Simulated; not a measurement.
CaZrS3, one structure, two calculations

Cell: a Materials Project structure (computed, not necessarily an observed phase), atoms as given.

```cif
data_CaZrS3
_symmetry_space_group_name_H-M 'Pnma'
_symmetry_Int_Tables_number 62
_cell_length_a 7.0823
_cell_length_b 9.6621
_cell_length_c 6.5877
_cell_angle_alpha 90.000
_cell_angle_beta 90.000
_cell_angle_gamma 90.000
loop_
_atom_site_label
_atom_site_type_symbol
_atom_site_symmetry_multiplicity
_atom_site_Wyckoff_symbol
_atom_site_fract_x
_atom_site_fract_y
_atom_site_fract_z
Ca Ca 4 c 0.0928 0.2500 0.0334
Zr Zr 4 b 0.0000 0.0000 0.5000
S9 S 8 d 0.1906 0.5641 0.8166
S17 S 4 c 0.9655 0.2500 0.6254
```

One atom of each set is listed.

First run. All values are calculated (DFT, PBE, plane waves and PAW, scalar-relativistic, 420 eV cutoff, Γ-centred 4×3×4 k-points, Fermi–Dirac smearing 0.02 eV), not measured.

```json
{"site": "Ca", "V_zz (10²¹ V/m²)": "-1.80", "η": "0.64"}
{"site": "Zr", "V_zz (10²¹ V/m²)": "1.98", "η": "0.74"}
{"site": "S9", "V_zz (10²¹ V/m²)": "-2.40", "η": "0.30"}
{"site": "S17", "V_zz (10²¹ V/m²)": "-1.75", "η": "0.94"}
```

Second run. The same atoms and settings, except that the functional is r2SCAN and the cutoff is 500 eV.

(1) Given the first result, estimate the second.

Answers

(1) 

```tsv
site	V_zz	η	change of V_zz
Ca	-1.86	0.67	-0.06
Zr	1.89	0.72	-0.09
S9	-2.37	0.51	+0.03
S17	2.02	0.75	–
```

The largest change of V_zz along a kept axis is on Zr, from 1.98 to 1.89. The whole tensor moves most on S9, by 0.41 along its most changed direction. In per cent, |V_zz| changes by +3 on Ca, -5 on Zr, -1 on S (all sites that start above 0.5, bar those whose gradient vanishes or changes sign or whose main axis turns by over 40°). Where |V_zz| stays above 0.1 and the axes keep their order, η moves most on S9, from 0.30 to 0.51. On S17 the largest principal value lies along another axis in the second run, so the two V_zz can't be compared directly.

Without spin–orbit coupling (the program notes it for Zr) the gradients can shift by some per cent, and by up to a factor of two, as the program warns.

Run times: of two timed runs behind this (inputs of 20 atoms), the shorter took 56 s of wall time and the longer 1.8 min, on one thread of Intel Xeon Platinum 8375C (Ice Lake). Launch command: `dft run input.yaml --threads 1 --pin off --max-ram 2560MiB --backend cpu --events-out ev --progress --plain --runs-dir out`. The hosts were shared, and the program was a development build.
